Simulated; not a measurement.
# MoP (P-6m2): a series of runs, part 2 of 2

The steps go on from the part before.

## Step 4: Phonons, LDA

Contents of input.yaml:

```yaml
crystal:
  lattice:
    - [3.223, 0.0, 0.0]
    - [-1.6115, 2.7911998764, 0.0]
    - [0.0, 0.0, 3.191]
  atoms:
    - { symbol: Mo, position: [0.0, 0.0, 0.0] }
    - { symbol: P, position: [0.3333333333, 0.6666666667, 0.5] }
kpoints:
  mp_grid: { grid: [7, 7, 6] }
scf:
  occupations: { method: fermi_dirac, width: 0.05 }
hamiltonian:
  xc: lda
  pseudopotentials: { kind: all_electron, lapw: { basis_error: 0.001 } }
output: {}
phonons:
  method: fd
  supercell: [1, 1, 1]
```

Potentials or basis: all-electron LAPW, scalar-relativistic.

Command:

```console
$ dft run input.yaml --threads 1 --pin off --max-ram 3072MiB --backend cpu --events-out ev --progress --plain --runs-dir out
```

Standard output:

```text
Warning: RAYON_NUM_THREADS=1 ignored (pool sized by the plan → 1); use --threads N
LAPW: plane waves up to 8.464 Å⁻¹, error target 1.0e-3 eV per atom; small_component_spin mean_spin; P in spheres of 1.068 Å, 13 of its electrons in bands, Dirac shells []; Mo in spheres of 1.310 Å, 30 of its electrons in bands, Dirac shells [] (how accurate: hamiltonian.pseudopotentials.lapw.basis_error, Limitations)
Engine: dft, x86_64-unknown-linux-gnu
Pseudopotentials: kind: all_electron
Pseudopotential: Mo, LAPW, valence charge 30, lapw/all_electron/scalar/gaussian/Mo, Koelling and Harmon's equation, gaussian nucleus
Pseudopotential: P, LAPW, valence charge 13, lapw/all_electron/scalar/gaussian/P, Koelling and Harmon's equation, gaussian nucleus
Functional definition: SPW92
  exchange = slater_x
  correlation = pw_c
Crystal: 2 atoms, lattice volume = 28.706 Å³
Basis set: ecut = 272.93565701939724 eV, 315 PW (Γ), exchange–correlation at level 2
Bands: 26, of which v1, the nominal top of the filled ones, is band 22 counted from 1 (21 counted from 0)
Symmetry: 12 space group operations
k-points: 32 of 294 (time reversal used)
Non-local potential: Mo, projectors of the file, none
Non-local potential: P, projectors of the file, none
Initial density: superposition of atomic densities (chi_scale 0.1, normalization cell, long waves kept (reshape's long-wave potential 0.00 eV rms))
Initial wavefunctions: plane waves of lowest kinetic energy (no species holds an atomic orbital)
Functional: x = slater, c = lda
iter 1 solved again at ethr=4.01e-3 eV; its pass at ethr=1.00e-1 eV (dr2=1.73e0 eV) is discarded
SCF iter   1: F=—  HF=-119346.669890 eV  |F-HF|=—  |Δ(HF+E_count)|=         —  Δρ=6.80e-2  dr2=1.73e0  ethr=4.01e-3  ⟨swp⟩=2.0  Hψ=5305  notcnv=0
preconditioner: auto → none  [insulator: Δε(μ)=0.145 eV  Ē_g=9.239 eV  σ=0.050 eV  W_gap=0.50  n_scr=8 (ndim 8)  ℏωp=23.0 eV  f_vac=0.000  D(μ)=0.77/eV (n_scr^D=2)  ε∞_Penn≈7.2]
SCF iter   2: F=—  HF=-119346.313141 eV  |F-HF|=—  |Δ(HF+E_count)|=   3.57e-1  Δρ=5.33e-2  dr2=1.39e0  ethr=4.01e-3  ⟨swp⟩=3.0  Hψ=2571  notcnv=0
iter 3 solved again at ethr=7.04e-5 eV; its pass at ethr=3.23e-3 eV (dr2=3.03e-2 eV) is discarded
[... 55 lines left out ...]
SCF 5 converged in 6 iterations: F = -119345.713274 eV  dr2 = 2.24e-10
SCF converged after 9 iterations
Free energy (F): -119345.713924 eV
Harris-Foulkes:  -119345.713924 eV  (|F-HF|=2.91e-11)
Internal energy: -119345.704874 eV  (E = F + TS)
E sigma→0 (E₀):  -119345.709399 eV
Entropy (-TS):   -0.009050 eV (-4.525 meV/atom)
Fermi energy:    18.885829 eV
--- Per-component energies (eV) ---
  E_band       = -5056.043900
  E_kinetic    = 123329.081165
  E_xc         = -3860.294401
  E_electrostatic = -238814.491638  (all electrons and nuclei)
  E_smearing   = -0.009050  (= −TS)
  E_closure    = 0.000000  (closes the sum)
  E_atoms      = -119325.961519  (free atoms, spherical and without spin; not in F)
  Σ components = -119345.713924   (vs F -119345.713924, Δ=0.00e0)
  Basis errors (estimates in eV, not in F): energy 3.8e-4 per atom: plane waves 3.4e-4 (1.9e-4 summed), levels above the bands 1.2e-54, relativity 6.8e-9, radial functions 4.2e-5, core shells 5.6e-7; eigenvalues (radial functions only) 7.0e-7; not estimated: angular momenta, meshes, grids; target (lapw.basis_error) 1.0e-3; muffin-tin radii P 1.068 Å, Mo 1.310 Å
--- Forces (eV/Å), atoms counted from 1 ---
  atom   1  Mo    -0.00000000    -0.00000000     0.00000000
  atom   2  P     -0.00000000     0.00000000     0.00000000
  max |Σ_I F_I| component: 7.40e-17 eV/Å
--- Band table (eV; the first three rows and the last of 32) ---
  k-point 0: bands = ["-356.4143", "-356.3661", "-356.3661", "-198.9782", "-198.9410", "-198.9410", "-198.9190", "-198.9190", "-148.8967", "-100.2499", "-100.2499", "-100.2377", "-42.0732", "-16.2928", "-16.0584", "-16.0584", "5.0868", "14.7634", "15.6750", "15.6750", "18.2769", "19.2443", "19.2443", "23.0829", "23.0829", "24.4804"]
  k-point 1: bands = ["-356.4143", "-356.3661", "-356.3661", "-198.9782", "-198.9410", "-198.9410", "-198.9190", "-198.9190", "-148.8967", "-100.2499", "-100.2499", "-100.2377", "-42.0681", "-16.3687", "-16.0519", "-16.0519", "5.5291", "14.1608", "15.8759", "15.8759", "18.2475", "18.3506", "18.3506", "23.5242", "23.5242", "24.8471"]
  k-point 2: bands = ["-356.4143", "-356.3661", "-356.3661", "-198.9782", "-198.9410", "-198.9410", "-198.9190", "-198.9190", "-148.8967", "-100.2499", "-100.2499", "-100.2377", "-42.0577", "-16.5176", "-16.0387", "-16.0387", "6.6633", "12.3678", "16.2493", "16.2493", "17.3695", "17.3695", "19.2905", "22.6253", "22.6253", "25.7468"]
  k-point 31: bands = ["-356.4143", "-356.3661", "-356.3661", "-198.9782", "-198.9410", "-198.9410", "-198.9190", "-198.9190", "-148.8967", "-100.2500", "-100.2500", "-100.2378", "-42.0179", "-16.5060", "-16.2946", "-16.2070", "8.1212", "12.3245", "13.2415", "15.6888", "17.4721", "20.5940", "22.1208", "22.1760", "23.5994", "24.6420"]
--- Phonons: 4 displaced members + reference (amplitude 0.01 Å, Σ member SCF iterations 26) ---
  symmetry images taken by strict's conditions (phonons.symmetry_images: auto; settled by no image being taken that strict refuses)
  ASR residual: 9.945e-4 → 0.000e0 eV/Å²; symmetrization residual: 7.937e-5 eV/Å²
  largest component of a force at the reference: 7.4e-17 eV/Å
  ASR residual per site (eV/Å²): 9.94e-4 3.34e-4
  Γ frequencies (cm⁻¹): 0.00 0.00 0.00 388.54 395.34 395.34
  density of states and harmonic sums: on the 22×22×19 q-mesh, interpolated from the force constants of a 1×1×1 supercell (no non-analytic term)
  largest difference from the sums on the solved wave vectors: F 3.96e-1 eV, S 6.55e-4 and C_V 2.58e-4 eV/K
  zero-point energy: 0.097351 eV/cell   skipped modes (ω ≤ 0): 3   left out of the sums: 5.44e-5 of the cell's modes: C_V's classical limit lies that fraction below 3 k_B per atom; for a crystal, a wire or a layer, F and S can be off by more, and a phonons.interpolated_qmesh denser along its periods is the remedy for the sampling
```

phdos.tsv:

```text
# omega_inv_cm	omega_thz	g_bin_mean(omega)[modes/inv_cm]
# format = dft-phdos/2
# interpolated_qmesh = 22 22 19
# force_constants_supercell = 1 1 1
# lo_to_splitting: not included (the non-analytic LO-TO correction is not applied to the interpolated dynamical matrix; polar crystals: no LO-TO splitting at GAMMA, and LO and other optical branches, acoustic branches and sound speeds, and with them the density of states and the thermodynamics, can be off between the wave vectors that the force constants were sampled on, most near GAMMA; a larger extent of the force constants narrows that region and is not shown to mend the acoustic slopes)
# g_bin_mean(omega): the modes in a bin one row spacing wide, centred on omega, divided by that spacing. A flat band (one whose frequency is the same at every q-point) is counted whole in the row whose bin holds it (on the edge of two bins, in the lower row). The modes of the run's own cell are the sum of g_bin_mean times the row spacing in inv_cm (a plain sum, not the trapezoid rule); for a one-atom cell on a GAMMA-only q-mesh every row is zero, so that sum is 0, not 3
0.000000	0.000000	4.841670e-9
0.790670	0.023704	1.258834e-7
1.581340	0.047407	4.744837e-7
2.372010	0.071111	1.055484e-6
3.162680	0.094815	1.868885e-6
3.953350	0.118518	2.914685e-6
[... 493 lines left out ...]
394.544373	11.828143	1.534952e-3
395.335043	11.851846	7.904373e-5
```

Wall time 2.4 min (1 thread of Intel Xeon at 2.50GHz (Skylake/Cascade Lake), shared host); peak memory 0.41 GiB.

Results:

| Quantity | Value |
| --- | --- |
| Free energy | -119345.7139 eV |
| Band gap on the k mesh | none (metal or under the smearing width) |
| Highest phonon frequency at Γ | 395 cm⁻¹ |

Levels at points of the mesh, in eV from the Fermi level:
```
            k point  band 20  band 21  band 22  band 23  band 24  band 25
 (0.00, 0.00, 0.00)    -3.21    -0.61     0.36     0.36     4.20     4.20
(0.00, 0.00, -0.50)    -2.63    -1.60    -1.60     1.37     3.02     3.02
```

Phonon frequencies in cm⁻¹ (negative: imaginary):
| q point | frequencies |
| --- | --- |
| (0.000, 0.000, 0.000) | 0 0 0 389 395 395 |

Caveat: the k mesh is thin for a metal, which can move the energy by tens of meV per atom; a metal's response needs a denser mesh.

## Step 5: The runs side by side

| task | level | k mesh | cutoff (eV) | gap on the mesh (eV) |
| --- | --- | --- | --- | --- |
| band structure | PBE | 10 × 10 × 8 | 254 | - |
| phonons | PBE | 7 × 7 × 6 | 273 | none |
| phonons | LDA | 7 × 7 × 6 | 273 | none |

Alike in all rows: potentials or basis all-electron LAPW, scalar-relativistic; no spin polarisation; cell as given; smearing fermi-dirac 0.05 eV; basis error allowed 0.001 eV/atom.

Caveats: the k mesh is thin for a metal, which can move the energy by tens of meV per atom (some runs); a metal's response needs a denser mesh (some runs).

Compare energies only between runs with the same functional and basis.
